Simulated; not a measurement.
# Band alignment of van der Waals layers

Plane-wave DFT, PBE (D3 dispersion in the geometry where needed), scalar-relativistic PAW potentials, cutoff 420 eV, no spin-orbit coupling; no spin polarisation. Each layer was relaxed alone in vacuum; layers built from a prototype may never have been made or may have a lower form. Levels count down from the vacuum level.

| layer | valence top (eV) | conduction bottom (eV) |
| --- | --- | --- |
| HfS₂ (P-3m1 as a slab, built from a prototype) | 6.34 | 5.13 |
| SnS (Pmn2_1 as a slab, built from a prototype) | 4.73 | 3.09 |
| SnO (P4/nmm as a slab) | 5.40 | 2.36 |
| ZrS₂ (P-3m1 as a slab) | 6.40 | 5.30 |

Question: Line the vacuum levels up. What type is each pair, where do electrons and holes collect, and what gap is left across the pair?

Answer:
| pair | type | electrons | holes | highest valence top to lowest conduction bottom (eV) |
| --- | --- | --- | --- | --- |
| HfS₂ / SnS | III (broken) | HfS₂ | SnS | -0.40 |
| HfS₂ / SnO | II (staggered) | HfS₂ | SnO | 0.27 |
| HfS₂ / ZrS₂ | II (staggered), close call | ZrS₂ | HfS₂ | 1.04 |
| SnS / SnO | I (straddling) | SnS | SnS | 1.64 |
| SnS / ZrS₂ | III (broken) | ZrS₂ | SnS | -0.57 |
| SnO / ZrS₂ | II (staggered) | ZrS₂ | SnO | 0.10 |

Electrons fall to the conduction band that lies deepest under vacuum, holes rise to the shallowest valence band. Type II parts the carriers (detectors, tunnel transistors once the gap left is small), type I gathers them (emitters), and in type III charge moves over until a dipole builds up, so the rule fails there. It holds best for weak coupling; no stack was computed, and quasiparticle corrections widen the gap of a free layer by about 1 eV or more. That can turn type III into II. A close call has an offset or a gap across the pair under 0.1 eV in size, or puts a carrier in the layer whose edges move out most (as a rule the one with the wider gap) by a margin that the corrections can undo; such pairs can change type.

Spin-orbit coupling, left out, can lift the valence top by a tenth of an eV or more in selenides, tellurides and layers of other heavy elements.

Cost: about 4.2 core-minutes for the runs cited, on AMD EPYC 7R43 (Zen 3), AMD EPYC 9R45 (Zen 5), Intel Xeon 6975P-C (Granite Rapids) (shared hosts).